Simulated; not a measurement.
Telling polymorphs of BaReH₉ apart by Re-187

Level of theory: DFT, PBE, plane waves and PAW, scalar-relativistic, 420 eV cutoff. Q(Re-187) = 2070 mb, I = 5/2. The cells come from the Materials Project (computed, not necessarily observed phases), with the atoms as given. Forces reach 0.2 eV/Å in them. Spin–orbit coupling is left out, which moves gradients at and beside heavy atoms (Ba, Re) by some per cent and at some sites by far more.

Problem. Rank the structures by their largest Re-187 |C_Q|, smallest first.
A.
BaReH9
```cif
data_BaReH9
_symmetry_space_group_name_H-M 'Cmcm'
_symmetry_Int_Tables_number 63
_cell_length_a 5.2075
_cell_length_b 9.4072
_cell_length_c 9.3657
_cell_angle_alpha 90.000
_cell_angle_beta 90.000
_cell_angle_gamma 90.000
loop_
_atom_site_label
_atom_site_type_symbol
_atom_site_symmetry_multiplicity
_atom_site_Wyckoff_symbol
_atom_site_fract_x
_atom_site_fract_y
_atom_site_fract_z
Ba Ba 4 a 0.0000 0.0000 0.0000
Re Re 4 c 0.5000 0.1841 0.2500
H5 H 8 f 0.5000 0.1106 0.0853
H9 H 16 h 0.7432 0.2500 0.3516
H17 H 8 g 0.7136 0.0451 0.2500
H21 H 4 c 0.5000 0.3624 0.2500
```
B.
BaReH9
```cif
data_BaReH9
_symmetry_space_group_name_H-M 'P2_1/m'
_symmetry_Int_Tables_number 11
_cell_length_a 5.1971
_cell_length_b 9.5165
_cell_length_c 5.2299
_cell_angle_alpha 90.000
_cell_angle_beta 115.847
_cell_angle_gamma 90.000
loop_
_atom_site_label
_atom_site_type_symbol
_atom_site_symmetry_multiplicity
_atom_site_Wyckoff_symbol
_atom_site_fract_x
_atom_site_fract_y
_atom_site_fract_z
Ba Ba 2 a 0.0000 0.5000 0.0000
Re Re 2 e 0.6516 0.2500 0.3944
H5 H 2 e 0.7154 0.2500 0.1005
H7 H 2 e 0.2928 0.2500 0.1749
H9 H 2 e 0.8416 0.2500 0.7476
H11 H 4 f 0.5012 0.3547 0.5563
H15 H 4 f 0.9442 0.3565 0.4909
H19 H 4 f 0.5606 0.4071 0.2296
```
C.
BaReH9
Space group P6_3/mmc (No. 194); a = 5.2252, c = 9.6905 Å, γ = 120.00°.

```
site  Wyckoff  site symmetry       x       y       z
  Ba       2a           -3m.  0.0000  0.0000  0.5000
  Re       2c           -6m2  0.6667  0.3333  0.7500
  H5      12k            .m.  0.5332  0.0664  0.8736
  H9       6h            mm2  0.2994  0.1497  0.7500
```

Solution. A (141 MHz), C (190 MHz), B (310 MHz).

Time and hardware: 3 timed runs behind this (inputs of 22 atoms) took 21 to 50 s of wall time each, on one thread of various Arm Neoverse and Intel Xeon processors. Launch command: `dft run input.yaml --threads 1 --pin off --max-ram 2560MiB --backend cpu --events-out ev --progress --plain --runs-dir out`. The hosts were shared with other jobs. The program was a development build.
